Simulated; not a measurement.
## ScF3: the effect of functional

Crystal: ScF3.

```
Sc F
1.0
     4.01245    0.00000    0.00000
     0.00000    4.01245    0.00000
     0.00000    0.00000    4.01245
Sc F
1 3
Cartesian
  0.0000 0.0000 0.0000
  0.0000 0.0000 2.0062
  0.0000 2.0062 0.0000
  2.0062 0.0000 0.0000
```

Alike in all runs:

| Quantity | Value |
| --- | --- |
| Program | unnamed code |
| Task | band structure |
| Potentials or basis | all-electron LAPW, scalar-relativistic |
| Cutoff | 355 eV (chosen from the basis error) |
| Basis error allowed | 0.002 eV/atom |
| k mesh | 7 × 7 × 7 |
| Occupations | fermi-dirac, width 0.05 eV |
| Spin | no spin polarisation |

Question: One run gave: gap on the mesh 6.32 eV; pressure 0.6 GPa. Which functional did it use?
A. PBEsol
B. LDA
C. r2SCAN

Answer: A.

```tsv
functional	gap on the mesh (eV)	pressure (GPa)
LDA	6.24	-2.9
PBEsol	6.32	0.6
r2SCAN	7.09	1.3
```

A k mesh can miss the band edges.

Wall-clock times with 4 atoms in the input: LDA band structure, 12 s; PBEsol band structure, 12 s; r2SCAN band structure, 14 s. They ran on 2 threads of Arm Neoverse V1. The times give a sense of scale, and aren't a controlled comparison. The hosts were shared with other jobs. The program was a development build.
